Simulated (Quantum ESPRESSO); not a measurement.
# CaIn (Pm-3m) in Quantum ESPRESSO: reference runs

How does CaIn come out in PBE? The cell is run as given and disturbed.

Program: Quantum ESPRESSO 7.5. These are calculated values, not measurements. Logs are shortened: lines on timing, memory, paths and dates and some standing lists are left out, and cuts for length are marked.

### 1 The crystal as given

It takes space group Pm-3m (No. 221, cubic). Conventional cell: a = 3.843 Å, b = 3.843 Å, c = 3.843 Å, α = 90.00°, β = 90.00°, γ = 90.00°. Around In (site symmetry m-3m) lie 8 Ca at 3.33 Å. Around Ca (site symmetry m-3m) lie 8 In at 3.33 Å.

The cell comes from a database or a generator and needn't be the stable form of this composition.

### 2 Single point, PBE

The input, pw.in:

```
&CONTROL
  calculation = 'scf'
  prefix = 'pwscf'
  outdir = './tmp'
  pseudo_dir = './pseudo'
  tprnfor = .true.
  tstress = .true.
  disk_io = 'low'
/
&SYSTEM
  ibrav = 0
  nat = 2
  ntyp = 2
  ecutwfc = 55
  ecutrho = 440
  nbnd = 18
  occupations = 'smearing'
  smearing = 'fd'
  degauss = 0.00367493
/
&ELECTRONS
  conv_thr = 4d-10
  electron_maxstep = 120
  mixing_beta = 0.5
/
ATOMIC_SPECIES
In   114.8180 In.pbe-dn-rrkjus_psl.0.2.2.UPF
Ca    40.0780 Ca_pbe_v1.uspp.F.UPF
CELL_PARAMETERS angstrom
   3.8433653200    0.0000000000    0.0000000000
   0.0000000000    3.8433653200    0.0000000000
   0.0000000000    0.0000000000    3.8433653200
ATOMIC_POSITIONS crystal
In     0.5000000000    0.5000000000    0.5000000000
Ca     0.0000000000    0.0000000000    0.0000000000
K_POINTS automatic
7 7 7 0 0 0
```

The input, pp_density.in:

```
&INPUTPP
  prefix = 'pwscf'
  outdir = './tmp'
  filplot = 'density.dat'
  plot_num = 0
/
&PLOT
  nfile = 1
  filepp(1) = 'density.dat'
  iflag = 3
  output_format = 6
  fileout = 'density.cube'
/
```

The input, pp_potential.in:

```
&INPUTPP
  prefix = 'pwscf'
  outdir = './tmp'
  filplot = 'potential.dat'
  plot_num = 11
/
&PLOT
  nfile = 1
  filepp(1) = 'potential.dat'
  iflag = 3
  output_format = 6
  fileout = 'potential.cube'
/
```

Potentials or basis: SSSP 1.3 efficiency PBE.

Started as:

```
$ OMP_NUM_THREADS=1 pw.x -in pw.in > pw.out
$ OMP_NUM_THREADS=1 pp.x -in pp_density.in > pp_density.out
$ OMP_NUM_THREADS=1 pp.x -in pp_potential.in > pp_potential.out
```

pw.out:

```text
This program is part of the open-source Quantum ESPRESSO suite
     for quantum simulation of materials; please cite
         "P. Giannozzi et al., J. Phys.:Condens. Matter 21 395502 (2009);
         "P. Giannozzi et al., J. Phys.:Condens. Matter 29 465901 (2017);
         "P. Giannozzi et al., J. Chem. Phys. 152 154105 (2020);
     in publications or presentations arising from this work. More details at

     file In.pbe-dn-rrkjus_psl.0.2.2.UPF: wavefunction(s)  5S renormalized
     Message from routine setup:
     using ibrav=0 with symmetry is DISCOURAGED, use correct ibrav instead

     G-vector sticks info
     --------------------
     sticks:   dense  smooth     PW     G-vecs:    dense   smooth      PW
     Sum        1861     933    277                59757    21079    3407

     Using Slab Decomposition

     bravais-lattice index     =            0
     lattice parameter (alat)  =       7.2629  a.u.
     unit-cell volume          =     383.1172 (a.u.)^3
     number of atoms/cell      =            2
     number of atomic types    =            2
     number of electrons       =        23.00
     number of Kohn-Sham states=           18
     kinetic-energy cutoff     =      55.0000  Ry
     charge density cutoff     =     440.0000  Ry
     scf convergence threshold =      4.0E-10
     mixing beta               =       0.5000
     number of iterations used =            8  plain     mixing
     Exchange-correlation= SLA  PW   PBE  PBE
                           (   1   4   3   4   0   0   0)

     celldm(1)=   7.262908  celldm(2)=   0.000000  celldm(3)=   0.000000
     celldm(4)=   0.000000  celldm(5)=   0.000000  celldm(6)=   0.000000

     crystal axes: (cart. coord. in units of alat)
               a(1) = (   1.000000   0.000000   0.000000 )
               a(2) = (   0.000000   1.000000   0.000000 )
               a(3) = (   0.000000   0.000000   1.000000 )

     reciprocal axes: (cart. coord. in units 2 pi/alat)
               b(1) = (  1.000000  0.000000  0.000000 )
               b(2) = (  0.000000  1.000000  0.000000 )
               b(3) = (  0.000000  0.000000  1.000000 )

     PseudoPot. # 1 for In read from file:
     In.pbe-dn-rrkjus_psl.0.2.2.UPF
     Pseudo is Ultrasoft + core correction, Zval = 13.0
     Generated using "atomic" code by A. Dal Corso  v.5.0.99 svn rev. 10869
     Using radial grid of 1241 points,  6 beta functions with:
                l(1) =   0
                l(2) =   0
                l(3) =   1
                l(4) =   1
                l(5) =   2
                l(6) =   2
     Q(r) pseudized with 0 coefficients

     PseudoPot. # 2 for Ca read from file:
     Ca_pbe_v1.uspp.F.UPF
     Pseudo is Ultrasoft + core correction, Zval = 10.0
     Generated by new atomic code, or converted to UPF format
     Using radial grid of  845 points,  6 beta functions with:
                l(1) =   0
                l(2) =   0
                l(3) =   1
                l(4) =   1
                l(5) =   2
                l(6) =   2
     Q(r) pseudized with  8 coefficients,  rinner =    1.500   1.500   1.500
                                                       1.500   1.500

     atomic species   valence    mass     pseudopotential
     In               13.00   114.81800     In( 1.00)
     Ca               10.00    40.07800     Ca( 1.00)

     48 Sym. Ops., with inversion, found

   Cartesian axes

     site n.     atom                  positions (alat units)
         1        In     tau(   1) = (   0.5000000   0.5000000   0.5000000  )
         2        Ca     tau(   2) = (   0.0000000   0.0000000   0.0000000  )

     number of k points=    20  Fermi-Dirac smearing, width (Ry)=  0.0037
                       cart. coord. in units 2pi/alat
        k(    1) = (   0.0000000   0.0000000   0.0000000), wk =   0.0058309
        k(    2) = (   0.0000000   0.0000000   0.1428571), wk =   0.0349854
        k(    3) = (   0.0000000   0.0000000   0.2857143), wk =   0.0349854
        k(    4) = (   0.0000000   0.0000000   0.4285714), wk =   0.0349854
        k(    5) = (   0.0000000   0.1428571   0.1428571), wk =   0.0699708
        k(    6) = (   0.0000000   0.1428571   0.2857143), wk =   0.1399417
[... 12 lines left out ...]
        k(   19) = (   0.2857143   0.4285714   0.4285714), wk =   0.1399417
        k(   20) = (   0.4285714   0.4285714   0.4285714), wk =   0.0466472

     Dense  grid:    59757 G-vectors     FFT dimensions: (  50,  50,  50)

     Smooth grid:    21079 G-vectors     FFT dimensions: (  36,  36,  36)

     Initial potential from superposition of free atoms

     starting charge      22.9908, renormalised to      23.0000
     Starting wfcs are   19 randomized atomic wfcs

     Self-consistent Calculation

     iteration #  1     ecut=    55.00 Ry     beta= 0.50
     Davidson diagonalization with overlap
     ethr =  1.00E-02,  avg # of iterations =  2.8

     Threshold (ethr) on eigenvalues was too large:
     Diagonalizing with lowered threshold

     Davidson diagonalization with overlap
     ethr =  6.03E-05,  avg # of iterations =  5.1

     total energy              =    -219.83594082 Ry
     estimated scf accuracy    <       0.01642983 Ry

     iteration #  2     ecut=    55.00 Ry     beta= 0.50
     Davidson diagonalization with overlap
     ethr =  7.14E-05,  avg # of iterations =  2.0

     total energy              =    -219.83977949 Ry
     estimated scf accuracy    <       0.00141403 Ry

     iteration #  3     ecut=    55.00 Ry     beta= 0.50
     Davidson diagonalization with overlap
     ethr =  6.15E-06,  avg # of iterations =  3.5

     total energy              =    -219.84002199 Ry
     estimated scf accuracy    <       0.00034037 Ry

     iteration #  4     ecut=    55.00 Ry     beta= 0.50
     Davidson diagonalization with overlap
     ethr =  1.48E-06,  avg # of iterations =  2.1

     total energy              =    -219.84005952 Ry
     estimated scf accuracy    <       0.00001355 Ry

     iteration #  5     ecut=    55.00 Ry     beta= 0.50
     Davidson diagonalization with overlap
     ethr =  5.89E-08,  avg # of iterations =  4.5

     total energy              =    -219.84006990 Ry
     estimated scf accuracy    <       0.00000274 Ry

     iteration #  6     ecut=    55.00 Ry     beta= 0.50
     Davidson diagonalization with overlap
     ethr =  1.19E-08,  avg # of iterations =  2.0

     total energy              =    -219.84007041 Ry
     estimated scf accuracy    <       0.00000009 Ry

     iteration #  7     ecut=    55.00 Ry     beta= 0.50
     Davidson diagonalization with overlap
     ethr =  3.74E-10,  avg # of iterations =  4.1

     total energy              =    -219.84007045 Ry
     estimated scf accuracy    <       0.00000003 Ry

     iteration #  8     ecut=    55.00 Ry     beta= 0.50
     Davidson diagonalization with overlap
     ethr =  1.40E-10,  avg # of iterations =  2.5

     total energy              =    -219.84007046 Ry
     estimated scf accuracy    <       0.00000001 Ry

     iteration #  9     ecut=    55.00 Ry     beta= 0.50
     Davidson diagonalization with overlap
     ethr =  5.12E-11,  avg # of iterations =  2.0

     End of self-consistent calculation

          k = 0.0000 0.0000 0.0000 (  2601 PWs)   bands (ev):

   -32.8000 -13.7837 -13.7837 -13.7837  -5.8158  -5.8158  -5.7401  -5.7401
    -5.7401   1.1296   9.7271   9.7271  11.5094  11.5094  11.5094  12.6455
    12.6455  12.6455

          k = 0.0000 0.0000 0.1429 (  2633 PWs)   bands (ev):

   -32.7989 -13.8035 -13.7823 -13.7823  -5.8142  -5.7968  -5.7446  -5.7446
    -5.7392   1.3479   8.8586   9.8100  11.1154  11.1154  11.4724  12.6554
    13.2256  13.2256

          k = 0.0000 0.0000 0.2857 (  2641 PWs)   bands (ev):

   -32.7962 -13.8477 -13.7792 -13.7792  -5.8106  -5.7546  -5.7546  -5.7540
    -5.7373   1.9717   7.0468  10.0168  10.6100  10.6100  12.1431  12.6779
    14.3343  14.3344

          k = 0.0000 0.0000 0.4286 (  2650 PWs)   bands (ev):

   -32.7940 -13.8827 -13.7767 -13.7767  -5.8076  -5.7626  -5.7626  -5.7357
    -5.7197   2.8031   5.4988  10.2097  10.3222  10.3222  12.6963  13.1195
    15.6944  15.6944

          k = 0.0000 0.1429 0.1429 (  2642 PWs)   bands (ev):

   -32.7977 -13.8033 -13.8003 -13.7808  -5.8042  -5.7864  -5.7502  -5.7461
    -5.7423   1.5597   8.9143   9.0673  10.6032  10.9985  12.1816  12.4400
    12.9424  13.7409

          k = 0.0000 0.1429 0.2857 (  2649 PWs)   bands (ev):

   -32.7950 -13.8452 -13.7978 -13.7774  -5.7980  -5.7627  -5.7557  -5.7467
    -5.7428   2.1618   7.2178   9.2802  10.5459  10.7171  12.3881  12.4764
    13.5007  14.6290

          k = 0.0000 0.1429 0.4286 (  2648 PWs)   bands (ev):

   -32.7929 -13.8796 -13.7947 -13.7747  -5.7950  -5.7726  -5.7641  -5.7425
    -5.7128   2.9490   5.7277   9.5921  10.3491  10.5014  12.4476  13.1612
    14.2431  15.6201

          k = 0.0000 0.2857 0.2857 (  2644 PWs)   bands (ev):

   -32.7924 -13.8419 -13.8372 -13.7734  -5.7810  -5.7802  -5.7595  -5.7537
    -5.7193   2.6937   7.5212   7.8692  10.5582  10.9248  12.0322  12.8903
    13.0666  14.9896

          k = 0.0000 0.2857 0.4286 (  2636 PWs)   bands (ev):

   -32.7903 -13.8726 -13.8349 -13.7702  -5.7947  -5.7741  -5.7674  -5.7575
    -5.6898   3.3505   6.3612   8.2672  10.2360  10.9857  12.0079  13.2137
    13.4849  14.4645

          k = 0.0000 0.4286 0.4286 (  2634 PWs)   bands (ev):

   -32.7882 -13.8674 -13.8665 -13.7666  -5.8122  -5.7704  -5.7693  -5.7642
    -5.6644   3.8131   7.0768   7.2698   9.5891  11.5152  11.7467  13.3407
    13.3424  14.0352

          k = 0.1429 0.1429 0.1429 (  2644 PWs)   bands (ev):

   -32.7965 -13.8025 -13.7988 -13.7988  -5.7852  -5.7852  -5.7506  -5.7506
    -5.7486   1.7652   8.9952   8.9952   9.5882  11.4752  11.4752  13.2271
    13.2646  13.2646

          k = 0.1429 0.1429 0.2857 (  2643 PWs)   bands (ev):

   -32.7939 -13.8429 -13.7964 -13.7954  -5.7824  -5.7649  -5.7607  -5.7492
    -5.7423   2.3474   7.3899   9.1982   9.8369  10.8398  11.9018  12.8857
    13.6007  14.2533

          k = 0.1429 0.1429 0.4286 (  2638 PWs)   bands (ev):

   -32.7917 -13.8767 -13.7928 -13.7928  -5.7803  -5.7771  -5.7688  -5.7489
    -5.7078   3.0980   5.9437   9.3971  10.2404  10.4664  12.0620  13.2198
    13.7473  15.0593

          k = 0.1429 0.2857 0.2857 (  2645 PWs)   bands (ev):

   -32.7913 -13.8393 -13.8355 -13.7917  -5.7801  -5.7640  -5.7612  -5.7611
    -5.7187   2.8681   7.7495   7.9136   9.9741  10.7800  11.6590  13.0988
    13.3308  14.4562

          k = 0.1429 0.2857 0.4286 (  2626 PWs)   bands (ev):

   -32.7892 -13.8703 -13.8331 -13.7883  -5.7940  -5.7725  -5.7630  -5.7552
    -5.6885   3.5121   6.5289   8.2852  10.3827  10.5475  11.6614  12.8346
    13.3865  14.5105

          k = 0.1429 0.4286 0.4286 (  2626 PWs)   bands (ev):

   -32.7871 -13.8655 -13.8648 -13.7848  -5.8086  -5.7747  -5.7740  -5.7441
    -5.6640   3.9992   7.1597   7.2768   9.8324  11.0987  11.7154  12.1604
    13.4111  14.0818

          k = 0.2857 0.2857 0.2857 (  2641 PWs)   bands (ev):

   -32.7887 -13.8343 -13.8318 -13.8318  -5.7831  -5.7740  -5.7740  -5.7173
    -5.7173   3.3601   8.0102   8.0102   8.7963  11.2083  11.2083  12.5145
    14.0300  14.0300

          k = 0.2857 0.2857 0.4286 (  2626 PWs)   bands (ev):

   -32.7866 -13.8652 -13.8288 -13.8288  -5.7947  -5.7820  -5.7750  -5.7162
    -5.6821   3.9712   6.9367   8.0829   9.5331  10.9752  11.1871  12.0204
    13.5849  14.7909

          k = 0.2857 0.4286 0.4286 (  2625 PWs)   bands (ev):

   -32.7846 -13.8612 -13.8608 -13.8254  -5.8008  -5.7844  -5.7843  -5.6988
    -5.6630   4.5452   7.2850   7.3155   9.3958  10.6119  11.6921  11.7003
    13.5765  14.1879

          k = 0.4286 0.4286 0.4286 (  2614 PWs)   bands (ev):

   -32.7825 -13.8577 -13.8577 -13.8577  -5.7956  -5.7919  -5.7919  -5.6623
    -5.6623   5.3103   7.2837   7.2837   8.0150  11.5001  11.7448  11.7448
    13.7623  13.7623

     the Fermi energy is     8.3371 ev

!    total energy              =    -219.84007047 Ry
     estimated scf accuracy    <          6.9E-12 Ry
     smearing contrib. (-TS)   =      -0.00087376 Ry
     internal energy E=F+TS    =    -219.83919671 Ry

     The total energy is F=E-TS. E is the sum of the following terms:
     one-electron contribution =     -79.12489646 Ry
     hartree contribution      =      52.61797237 Ry
     xc contribution           =     -59.53787593 Ry
     ewald contribution        =    -133.79439668 Ry

     convergence has been achieved in   9 iterations

     Forces acting on atoms (cartesian axes, Ry/au):

     atom    1 type  1   force =     0.00000000    0.00000000    0.00000000
     atom    2 type  2   force =     0.00000000    0.00000000    0.00000000

     Total force =     0.000000     Total SCF correction =     0.000000

     Computing stress (Cartesian axis) and pressure

          total   stress  (Ry/bohr**3)                   (kbar)     P=        4.70
   0.00003197   0.00000000   0.00000000            4.70        0.00        0.00
   0.00000000   0.00003197   0.00000000            0.00        4.70        0.00
   0.00000000   0.00000000   0.00003197            0.00        0.00        4.70

=------------------------------------------------------------------------------=
   JOB DONE.
=------------------------------------------------------------------------------=
```

Wall time 24 s (1 thread of Arm Neoverse V2, shared host); peak memory 0.25 GiB.

What came out:

* Free energy: -2991.0765 eV
* Pressure: 0.5 GPa
* Band gap on the k mesh: none (metal or under the smearing width)

(Continued in part 2 of 2.)
